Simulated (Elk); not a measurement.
# MgSe: band structure with TB-mBJ

The system is MgSe.

```xyz
2
Lattice="0.0000 2.7255 2.7255 2.7255 0.0000 2.7255 2.7255 2.7255 0.0000" Properties=species:S:1:pos:R:3 pbc="T T T"
Se    2.7255    2.7255    2.7255
Mg    0.0000    0.0000    0.0000
```

```yaml
Program: Elk 11.2.3 (patched build)
Task: band structure
Functional: TB-mBJ
Potentials_or_basis: APW+lo
rgkmax: 8
k_mesh: 8 × 8 × 8
Occupations: fermi-dirac, width 0.05 eV
Spin: no spin polarisation
Band_path: G-X-W-K-G-L-U-W-L-K
Local_orbitals_added_to_the_species_files: "[\"Mg d\"]"
tasks: "[0, 21]"
Muffin-tin_radii: Se 2.4, Mg 2.2 bohr
gmaxvr: 14
lmaxapw: 9
lmaxo: 8
nrmtscf: 1.5
nempty: 8
epsengy: 1e-05
maxscl: 120
mixtype: 1
beta0: 0.15
metagga: yes
```

* Band gap on the k mesh: 2.89 eV, indirect (least direct gap 3.95 eV)
* Band gap along the path: 2.89 eV, indirect (least direct gap 3.95 eV)

Levels at the corners of the path, in eV from the valence-band top:
| point | band 10 | band 11 | band 12 | band 13 | band 14 | band 15 | band 16 | band 17 |
| --- | --- | --- | --- | --- | --- | --- | --- | --- |
| Γ | -12.68 | 0.00 | 0.00 | 0.00 | 3.95 | 7.86 | 7.86 | 7.86 |
| X | -11.27 | -4.01 | -1.68 | -1.68 | 2.89 | 4.57 | 12.78 | 12.82 |
| W | -11.24 | -3.10 | -3.10 | -2.26 | 5.36 | 7.88 | 8.11 | 8.11 |
| K | -11.28 | -3.54 | -3.05 | -1.36 | 3.99 | 6.86 | 9.64 | 10.52 |
| Γ | -12.68 | 0.00 | 0.00 | 0.00 | 3.95 | 7.86 | 7.86 | 7.86 |
| L | -11.59 | -4.58 | -0.58 | -0.58 | 4.70 | 6.78 | 6.78 | 10.02 |
| U | -11.28 | -3.54 | -3.05 | -1.36 | 3.99 | 6.86 | 9.64 | 10.52 |
| W | -11.24 | -3.10 | -3.10 | -2.26 | 5.36 | 7.88 | 8.11 | 8.11 |
| L | -11.59 | -4.58 | -0.58 | -0.58 | 4.70 | 6.78 | 6.78 | 10.02 |
| K | -11.28 | -3.54 | -3.05 | -1.36 | 3.99 | 6.86 | 9.64 | 10.52 |

Run time: 27 s on 4 threads of AMD EPYC 7R13 Processor (Zen 3), on a shared host, peak memory 0.27 GiB.

Caveat: this is a model potential without an energy functional, so only levels have meaning.
